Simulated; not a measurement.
Runs of the program on FeSi2 (Linzhiite). Symmetry: P4/mmm, No. 123, tetragonal system. The conventional cell has a = 2.684 Å, b = 2.684 Å, c = 5.128 Å, α = 90.00°, β = 90.00°, γ = 90.00°. Around Fe (site symmetry 4/mmm) lie 8 Si at 2.35 Å and 4 Fe at 2.68 Å. Si (site symmetry 4mm) has 4 Fe at 2.35 Å and 5 Si at 2.36 to 2.68 Å as nearest neighbours.

| task | level | spin | U | fixed moment (μB) | cell | k mesh | hubbard projectors | double counting | gap on the mesh (eV) | pressure (GPa) | moment (μB) | relaxed volume (Å³/atom) | largest force (eV/Å) |
| --- | --- | --- | --- | --- | --- | --- | --- | --- | --- | --- | --- | --- | --- |
| relaxation of cell and atoms | LDA+U | collinear, ferromagnetic start | Fe d U = 4 eV | - | relaxed | 10 × 10 × 5 | ortho-atomic (the default) | fll (the default) | none | 0.0 | 0.16 | 11.85 | - |
| relaxation of cell and atoms | LDA+U | collinear, ferromagnetic start | Fe d U = 2 eV | - | relaxed | 10 × 10 × 5 | ortho-atomic (the default) | fll (the default) | none | 0.0 | 0.16 | 11.89 | - |
| single point | PBE | collinear, ferromagnetic start | - | 0.8 | as given | 8 × 8 × 5 | - | - | - | (c) | 0.80 | - | 0.34 |
| single point | PBE | collinear, ferromagnetic start | - | 2.2 | as given | 8 × 8 × 5 | - | - | - | (d) | 2.20 | - | 1.15 |
| single point | PBE | collinear, ferromagnetic start | - | 1.5 | as given | 8 × 8 × 5 | - | - | - | 10.6 | 1.50 | - | 0.59 |
| single point | PBE | collinear, program default start | - | 0.0 | as given | 8 × 8 × 5 | - | - | - | (b) | 0.00 | - | 0.44 |
| single point | PBE | collinear, ferromagnetic start | - | 3.0 | as given | 8 × 8 × 5 | - | - | - | 28.5 | 3.00 | - | 2.01 |
| relaxation of cell and atoms | LDA+U | collinear, ferromagnetic start | Fe d U = 6 eV | - | relaxed | 10 × 10 × 5 | ortho-atomic (the default) | fll (the default) | none | 0.0 | (a) | 13.52 | - |

Alike in all rows: potentials or basis built-in PAW; cutoff (eV) 420; smearing fermi-dirac 0.05 eV.

**Question.** Estimate the missing entries.

**Answer.** (a) 2.14; (b) 3.7; (c) 6.2; (d) 18.3.

Caveats: the total moment is fixed, so each spin has its own Fermi level (some runs); the thresholds are loose for stress (some runs); the magnetic or orbital state may not be the lowest (some runs); the plane-wave basis is chosen anew once the cell has moved, so the energies of steps on either side of that aren't comparable (some runs); the PAW data sets come from PBE, with cores solved anew for the run's functional, which leaves a small shift of forces and pressure (some runs); the U is typed as a test and isn't derived for this compound (some runs); the starting moments weren't kept (some runs).

A gap of «none» marks a metal or a gap under the smearing width.

Wall time of the runs with 3 atoms in the input: PBE single point (5 runs), 0.99 to 3.2 s each; LDA+U cell relaxation (3 runs), 37 to 94 s each. They ran on 2 threads of Arm Neoverse V2. Launch command: `dft run input.yaml --threads 2 --pin off --max-ram 5632MiB --backend cpu --events-out ev --progress --plain --runs-dir out`. This isn't a like-for-like benchmark. The hosts were shared, and the program was a development build.
